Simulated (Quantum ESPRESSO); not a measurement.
Here is a Quantum ESPRESSO 7.5 calculation.

File pw.in:

```
&CONTROL
  calculation = 'scf'
  prefix = 'pwscf'
  outdir = './tmp'
  pseudo_dir = './pseudo'
  tprnfor = .true.
  tstress = .true.
  disk_io = 'low'
/
&SYSTEM
  ibrav = 0
  celldm(1) = 8
  nat = 7
  ntyp = 3
  ecutwfc = 68
  ecutrho = 544
  nbnd = 62
  occupations = 'smearing'
  smearing = 'fd'
  degauss = 0.00367493
  nspin = 2
  starting_magnetization(1) = 0
  starting_magnetization(2) = 0.1176
  starting_magnetization(3) = 0
/
&ELECTRONS
  conv_thr = 1.4d-09
  electron_maxstep = 120
  mixing_beta = 0.3
/
ATOMIC_SPECIES
Sn   118.7100 sn_pbesol_v1.4.uspp.F.UPF
Co    58.9332 co_pbesol_v1.2.uspp.F.UPF
S     32.0600 s_pbesol_v1.4.uspp.F.UPF
CELL_PARAMETERS alat
  0.6327499901756   0.3653183771512   1.0336329470172
 -0.6327499901756   0.3653183771512   1.0336329470172
  0.0000000000000  -0.7306367543261   1.0336329470172
ATOMIC_POSITIONS crystal
Sn     0.0000000000    0.0000000000    0.0000000000
Sn     0.5000000000    0.5000000000    0.5000000000
Co     0.0000000000    0.5000000000    0.0000000000
Co     0.5000000000    0.0000000000    0.0000000000
Co     0.0000000000    0.0000000000    0.5000000000
S      0.7170000000    0.7170000000    0.7170000000
S      0.2830000000    0.2830000000    0.2830000000
K_POINTS automatic
5 5 5 0 0 0
```

The input bands.in:

```
&CONTROL
  calculation = 'bands'
  prefix = 'pwscf'
  outdir = './tmp'
  pseudo_dir = './pseudo'
  disk_io = 'low'
  verbosity = 'high'
/
&SYSTEM
  ibrav = 0
  celldm(1) = 8
  nat = 7
  ntyp = 3
  ecutwfc = 68
  ecutrho = 544
  nbnd = 62
  occupations = 'smearing'
  smearing = 'fd'
  degauss = 0.00367493
  nspin = 2
  starting_magnetization(1) = 0
  starting_magnetization(2) = 0.1176
  starting_magnetization(3) = 0
/
&ELECTRONS
  conv_thr = 1d-08
  electron_maxstep = 120
  mixing_beta = 0.3
  diago_full_acc = .true.
  startingwfc = 'random'
/
ATOMIC_SPECIES
Sn   118.7100 sn_pbesol_v1.4.uspp.F.UPF
Co    58.9332 co_pbesol_v1.2.uspp.F.UPF
S     32.0600 s_pbesol_v1.4.uspp.F.UPF
CELL_PARAMETERS alat
  0.6327499901756   0.3653183771512   1.0336329470172
 -0.6327499901756   0.3653183771512   1.0336329470172
  0.0000000000000  -0.7306367543261   1.0336329470172
ATOMIC_POSITIONS crystal
Sn     0.0000000000    0.0000000000    0.0000000000
Sn     0.5000000000    0.5000000000    0.5000000000
Co     0.0000000000    0.5000000000    0.0000000000
Co     0.5000000000    0.0000000000    0.0000000000
Co     0.0000000000    0.0000000000    0.5000000000
S      0.7170000000    0.7170000000    0.7170000000
S      0.2830000000    0.2830000000    0.2830000000
K_POINTS crystal
60
 0.0000000000  0.0000000000  0.0000000000 1
 0.0714285714  0.0000000000  0.0000000000 1
 0.1428571429  0.0000000000  0.0000000000 1
 0.2142857143  0.0000000000  0.0000000000 1
 0.2857142857  0.0000000000  0.0000000000 1
 0.3571428571  0.0000000000  0.0000000000 1
 0.4285714286  0.0000000000  0.0000000000 1
 0.5000000000  0.0000000000  0.0000000000 1
 0.5000000000  0.0416570867 -0.0416570867 1
 0.5000000000  0.0833141734 -0.0833141734 1
 0.5000000000  0.1249712601 -0.1249712601 1
 0.5000000000  0.1666283468 -0.1666283468 1
 0.5000000000  0.2082854335 -0.2082854335 1
 0.5000000000  0.2499425201 -0.2499425201 1
 0.7500574799  0.5000000000  0.2499425201 1
 0.7083812332  0.5000000000  0.2916187668 1
 0.6667049866  0.5000000000  0.3332950134 1
 0.6250287399  0.5000000000  0.3749712601 1
 0.5833524933  0.5000000000  0.4166475067 1
 0.5416762466  0.5000000000  0.4583237534 1
 0.5000000000  0.5000000000  0.5000000000 1
 0.4375000000  0.4375000000  0.4375000000 1
 0.3750000000  0.3750000000  0.3750000000 1
 0.3125000000  0.3125000000  0.3125000000 1
 0.2500000000  0.2500000000  0.2500000000 1
 0.1875000000  0.1875000000  0.1875000000 1
 0.1250000000  0.1250000000  0.1250000000 1
 0.0625000000  0.0625000000  0.0625000000 1
 0.0000000000  0.0000000000  0.0000000000 1
 0.0374971260  0.0000000000 -0.0374971260 1
 0.0749942520  0.0000000000 -0.0749942520 1
 0.1124913780  0.0000000000 -0.1124913780 1
 0.1499885040  0.0000000000 -0.1499885040 1
 0.1874856300  0.0000000000 -0.1874856300 1
 0.2249827560  0.0000000000 -0.2249827560 1
 0.2624798821  0.0000000000 -0.2624798821 1
 0.2999770081  0.0000000000 -0.2999770081 1
 0.3374741341  0.0000000000 -0.3374741341 1
 0.3749712601  0.0000000000 -0.3749712601 1
 0.6250287399  0.3749712601  0.0000000000 1
 0.5833524933  0.4166475067  0.0000000000 1
 0.5416762466  0.4583237534  0.0000000000 1
 0.5000000000  0.5000000000  0.0000000000 1
 0.5416762466  0.5416762466  0.0833141734 1
 0.5833524933  0.5833524933  0.1666283468 1
 0.6250287399  0.6250287399  0.2499425201 1
 0.6071674914  0.6071674914  0.2856650173 1
 0.5893062428  0.5893062428  0.3213875144 1
 0.5714449942  0.5714449942  0.3571100115 1
 0.5535837457  0.5535837457  0.3928325086 1
 0.5357224971  0.5357224971  0.4285550058 1
 0.5178612486  0.5178612486  0.4642775029 1
 0.5000000000  0.5000000000  0.5000000000 1
 0.5000000000  0.0000000000  0.0000000000 1
 0.5416762466  0.0624952100  0.0624952100 1
 0.5833524933  0.1249904200  0.1249904200 1
 0.6250287399  0.1874856300  0.1874856300 1
 0.6667049866  0.2499808400  0.2499808400 1
 0.7083812332  0.3124760501  0.3124760501 1
 0.7500574799  0.3749712601  0.3749712601 1
```

Potentials or basis: GBRV 1.5 PBEsol.

Run with:

```bash
$ OMP_NUM_THREADS=1 mpirun -n 2 pw.x -nk 2 -in pw.in > pw.out
$ OMP_NUM_THREADS=1 mpirun -n 2 pw.x -nk 2 -in bands.in > bands.out
```

Question: Predict the net moment.

Answer: 0.93 μB per cell.

Question: What does it give for the band gap on the k mesh?

Answer: None (metal or under the smearing width).

Question: Estimate the site moments.

Answer: Sn -0.01, -0.00; Co +0.33; S +0.01 μB.

Stress tensor (GPa, compression positive):
```
-5.43  0.00  0.00
 0.00 -5.43  0.00
 0.00  0.00 -6.37
```

Caveat: some levels on the path didn't converge; spin-orbit coupling is left out, which moves the levels of the heavy elements. With open d or f shells a metallic result of PBEsol can be an artefact of self-interaction; +U or a hybrid may open a gap.

Timing: the PBEsol band structure behind this (7 atoms in its input) took 24 min (wall time) on 2 MPI ranks of Arm Neoverse V1. The host was shared with other jobs, which can slow a run.
